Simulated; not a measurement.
The system is LaSe.

```
La Se
1.0
     0.00000    3.03000    3.03000
     3.03000    0.00000    3.03000
     3.03000    3.03000    0.00000
La Se
1 1
Direct
  0.00000 0.00000 0.00000
  0.50000 0.50000 0.50000
```

| Item | Value |
| --- | --- |
| Program | unnamed code |
| Task | relaxation of cell and atoms |
| Functional | BLYP |
| Dispersion | D4 |
| Potentials or basis | built-in PAW |
| Cutoff | 420 eV (not typed: the program's choice for these potentials) |
| k mesh | 8 × 8 × 8 |
| Occupations | fermi-dirac, width 0.05 eV |
| Spin | no spin polarisation |

At the start: volume 27.82 Å³/atom.

How do energy, volume and symmetry change on relaxing?

It ends after 5 steps and the volume is 28.41 Å³/atom (+2.1 %); space group Fm-3m (No. 225, to 0.05 Å).

The path:
```
step  energy change (eV)  largest force (eV/Å)  volume (Å³)
   1              0.0000                0.0000        55.64
   2              0.0001                0.0000        58.02
   3             -0.0053                0.0000        56.86
   4             -0.0053                0.0000        56.81
   5             -0.0054                0.0000        56.81
```

Final structure:
```cif
data_structure
_symmetry_space_group_name_H-M 'P 1'
_symmetry_Int_Tables_number 1
_cell_length_a 4.3150
_cell_length_b 4.3150
_cell_length_c 4.3150
_cell_angle_alpha 60.000
_cell_angle_beta 60.000
_cell_angle_gamma 60.000
_cell_volume 56.81
loop_
_atom_site_label
_atom_site_type_symbol
_atom_site_fract_x
_atom_site_fract_y
_atom_site_fract_z
_atom_site_occupancy
La1 La 0.00000 0.00000 0.00000 1
Se1 Se 0.50000 0.50000 0.50000 1
```

Caveat: the plane-wave basis is chosen anew once the cell has moved, so the energies of steps on either side of that aren't comparable; pairwise dispersion overbinds metals, which lowers pressure and volume; the PAW data sets come from PBE, with cores solved anew for the run's functional, which leaves a small shift of forces and pressure.

The BLYP+D4 cell relaxation behind this (2 atoms in its input) needed 4.5 s on 2 threads of Arm Neoverse V2, with a peak memory of 0.36 GiB. Command: `dft run input.yaml --threads 2 --pin off --max-ram 5632MiB --backend cpu --events-out ev --progress --plain --runs-dir out`. The host was shared, and the program was a development build.
